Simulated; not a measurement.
# One structure type (Fm-3m), one member withheld

These are results of DFT, LDA, all-electron LAPW, scalar-relativistic, not measurements.

All cells have space group Fm-3m and are held fixed (conventional cell and sites). Prototypes and MP cells are computed structures that needn't be known or stable phases of these compounds. Gaps are the smallest over the k mesh and a high-symmetry path; Bader charges come from PAW runs of the same cells. Semilocal functionals give too small gaps and can close them; gaps under 0.4 eV may also close off the mesh.

No spin–orbit coupling, which matters for the heavy atoms here.

Sn2Ir: a = 6.34 Å, b = 6.34 Å, c = 6.34 Å; Sn 8c (0.250 0.750 0.750), Ir 4a (0.000 0.000 0.000); 10×10×10 mesh, smearing 0.03 eV, COD 9009019, reported
Al2Pt: a = 5.91 Å, b = 5.91 Å, c = 5.91 Å; Al 8c (0.250 0.750 0.750), Pt 4a (0.000 0.000 0.000); 12×12×12 mesh, smearing 0.08 eV, COD 9009032, reported
In2Au: a = 6.50 Å, b = 6.50 Å, c = 6.50 Å; In 8c (0.250 0.750 0.750), Au 4a (0.000 0.000 0.000); 10×10×10 mesh, smearing 0.05 eV, COD 9009001, reported

```tsv
compound	P (GPa)	gap (eV)	Bader charges (e)
Al2Pt	-3.9	none	Al +1.78, Pt -3.57
In2Au	-1.3	none	In +0.50, Au -1.00
```

(1) Predict the row of Sn2Ir (no spin polarisation).

## Answers

(1) P (GPa): -2.1, gap (eV): none, Bader charges (e): Sn +0.63, Ir -1.26.

Cost: 6 timed runs behind this (inputs of 3 atoms) needed 29 to 99 s of wall time each (median 45 s), on one thread of Arm Neoverse V1 or Arm Neoverse V2. Launch command: `dft run input.yaml --threads 1 --pin off --max-ram 4096MiB --backend cpu --events-out ev --progress --plain --runs-dir out`. The hosts were shared, so the times are rough. The program was a development build.
